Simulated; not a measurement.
**NbC: LDA, GGA and meta-GGA on one cell**

How much do pressure and electronic structure of NbC hang on the functional? The cell is held and solved under LDA, PBEsol, r²SCAN. Some runs scale the volume too.

Computed with an electronic-structure code (DFT, scalar-relativistic, functionals as named in each step, unless a step's input says otherwise).

## (1) The system as given

The structure is cubic, space group Fm-3m (No. 225). Conventional cell: a = 4.400 Å, b = 4.400 Å, c = 4.400 Å, α = 90.00°, β = 90.00°, γ = 90.00°. Nb (site symmetry m-3m) has 6 C at 2.20 Å as nearest neighbours. C (site symmetry m-3m) is surrounded by 6 Nb at 2.20 Å.

Structure file:

```xyz
2
Lattice="0.0000 2.2000 2.2000 2.2000 0.0000 2.2000 2.2000 2.2000 0.0000" Properties=species:S:1:pos:R:3 pbc="T T T"
Nb    0.0000    0.0000    0.0000
C     2.2000    2.2000    2.2000
```

Atoms are numbered in the order of the input: Nb1, C2.

## (2) LDA, LAPW

input.yaml reads:

```yaml
crystal:
  lattice:
    - [0.0, 2.2, 2.2]
    - [2.2, 0.0, 2.2]
    - [2.2, 2.2, 0.0]
  atoms:
    - { symbol: Nb, position: [0.0, 0.0, 0.0] }
    - { symbol: C, position: [0.5, 0.5, 0.5] }
kpoints:
  mp_grid: { grid: [14, 14, 14] }
  band_path:
    path:
      - [0.0, 0.0, 0.0]
      - [0.5, 0.0, 0.5]
      - [0.625, 0.25, 0.625]
      - [0.375, 0.375, 0.75]
      - [0.0, 0.0, 0.0]
      - [0.5, 0.5, 0.5]
      - [0.5, 0.25, 0.75]
      - [0.5, 0.0, 0.5]
    npoints: 5
scf:
  occupations: { method: fermi_dirac, width: 0.08 }
hamiltonian:
  xc: lda
  pseudopotentials: { kind: all_electron, lapw: { basis_error: 0.00025 } }
output:
  forces: true
  stress: true
  eigenvalues: true
```

## (3) LDA, PAW

input.yaml: that of step 2 with these lines changed.

```diff
@@ -25,3 +25,3 @@
   xc: lda
-  pseudopotentials: { kind: all_electron, lapw: { basis_error: 0.00025 } }
+  pseudopotentials: { kind: paw }
 output:
@@ -30 +30,2 @@
   eigenvalues: true
+  efg: { contact_densities: true }
```

## (4) PBEsol, LAPW

input.yaml: that of step 3 with these lines changed.

```diff
@@ -24,4 +24,4 @@
 hamiltonian:
-  xc: lda
-  pseudopotentials: { kind: paw }
+  xc: pbesol
+  pseudopotentials: { kind: all_electron, lapw: { basis_error: 0.00025 } }
 output:
@@ -30,2 +30 @@
   eigenvalues: true
-  efg: { contact_densities: true }
```

## (5) PBEsol, PAW

input.yaml: that of step 4 with these lines changed.

```diff
@@ -25,3 +25,3 @@
   xc: pbesol
-  pseudopotentials: { kind: all_electron, lapw: { basis_error: 0.00025 } }
+  pseudopotentials: { kind: paw }
 output:
@@ -30 +30,2 @@
   eigenvalues: true
+  efg: { contact_densities: true }
```

## (6) r²SCAN, LAPW

input.yaml: that of step 5 with these lines changed.

```diff
@@ -24,4 +24,4 @@
 hamiltonian:
-  xc: pbesol
-  pseudopotentials: { kind: paw }
+  xc: r2scan
+  pseudopotentials: { kind: all_electron, lapw: { basis_error: 0.00025 } }
 output:
@@ -30,2 +30 @@
   eigenvalues: true
-  efg: { contact_densities: true }
```

## (7) r²SCAN, PAW

input.yaml: that of step 6 with these lines changed.

```diff
@@ -25,3 +25,3 @@
   xc: r2scan
-  pseudopotentials: { kind: all_electron, lapw: { basis_error: 0.00025 } }
+  pseudopotentials: { kind: paw }
 output:
@@ -30 +30,2 @@
   eigenvalues: true
+  efg: { contact_densities: true }
```

## (8) r²SCAN, LAPW, volume × 0.96

input.yaml reads:

```yaml
crystal:
  lattice:
    - [0.0, 2.1702666254, 2.1702666254]
    - [2.1702666254, 0.0, 2.1702666254]
    - [2.1702666254, 2.1702666254, 0.0]
  atoms:
    - { symbol: Nb, position: [0.0, 0.0, 0.0] }
    - { symbol: C, position: [0.5, 0.5, 0.5] }
kpoints:
  mp_grid: { grid: [14, 14, 14] }
scf:
  occupations: { method: fermi_dirac, width: 0.08 }
hamiltonian:
  xc: r2scan
  pseudopotentials: { kind: all_electron, lapw: { basis_error: 0.00025 } }
output:
  forces: true
  stress: true
  eigenvalues: true
```

## (9) r²SCAN, PAW, volume × 0.96

input.yaml: that of step 8 with these lines changed.

```diff
@@ -14,3 +14,3 @@
   xc: r2scan
-  pseudopotentials: { kind: all_electron, lapw: { basis_error: 0.00025 } }
+  pseudopotentials: { kind: paw }
 output:
@@ -19 +19,2 @@
   eigenvalues: true
+  efg: { contact_densities: true }
```

(Steps that only read results are left out.)

Q: Predict the outcome of this session. Wanted: pressure, LDA; pressure, PBEsol; pressure, r²SCAN; pressure, r²SCAN, LAPW, volume × 0.96.

**Answer**, as computed:

```
                             quantity      value
                 pressure, LDA (LAPW)   6.39 GPa
              pressure, PBEsol (LAPW)  11.61 GPa
              pressure, r²SCAN (LAPW)  19.30 GPa
pressure, r²SCAN, LAPW, volume × 0.96  36.49 GPa
```

In words: At the same cell the pressure rises in the order LDA (6.4 GPa) < PBEsol (11.6 GPa) < r²SCAN (19.3 GPa) (LAPW): the lower it is, the smaller the cell that the functional wants. Over the pairs set side by side here (LDA, PBEsol, r²SCAN, r²SCAN), PAW stays within 0.06 GPa of LAPW.

Run times: 8 timed runs behind this (inputs of 2 atoms) took 5.1 to 61 s of wall time each (median 21 s), on one thread (processor not recorded). The program was a development build.
